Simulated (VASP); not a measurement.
A run of VASP 6.6.1 is set up as follows.

Contents of INCAR:

```
SYSTEM = HfS2
PREC = Accurate ; ENCUT = 600
EDIFF = 1E-6 ; ISMEAR = -1
SIGMA = 0.05 ; LREAL = .False.
LASPH = .True. ; NELM = 100
ALGO = Normal ; ISIF = 3
LWAVE = .False. ; LCHARG = .False.
GGA = CX ; LUSE_VDW = .True.
AGGAC = 0.0 ; IBRION = 2
NSW = 60 ; EDIFFG = -0.01
```

File KPOINTS:

```
Automatic mesh
0
Gamma
  8 8 5
  0 0 0
```

The input POSCAR:

```
HfS2
1.0
    3.6396641800      0.0000000000      0.0000000000
   -1.8198320900      3.1520416411      0.0000000000
    0.0000000000      0.0000000000      6.0555624700
Hf S
1 2
Direct
    0.0000000000      0.0000000000      0.0000000000
    0.3333333333      0.6666666667      0.2360479500
    0.6666666667      0.3333333333      0.7639520500
```

Potentials or basis: VASP PAW PBE potentials, release 64 (Hf_pv, S).

Run with:

```bash
$ cat potpaw_PBE.64/Hf_pv/POTCAR potpaw_PBE.64/S/POTCAR > POTCAR
$ mpirun -np 1 vasp_std > vasp.out
```

(1) Estimate the space group after relaxing (to 0.05 Å).

(2) Estimate the relaxed cell.

Answers

(1) P-3m1 (No. 164).

(2) a = 3.596 Å, b = 3.596 Å, c = 5.822 Å, α = 90.00°, β = 90.00°, γ = 120.00°.

Run time: the vdW-DF-cx cell relaxation behind this (3 atoms in its input) took 13 min on one MPI rank of Intel Xeon 6975P-C (Granite Rapids). The host was shared, so the time is rough.
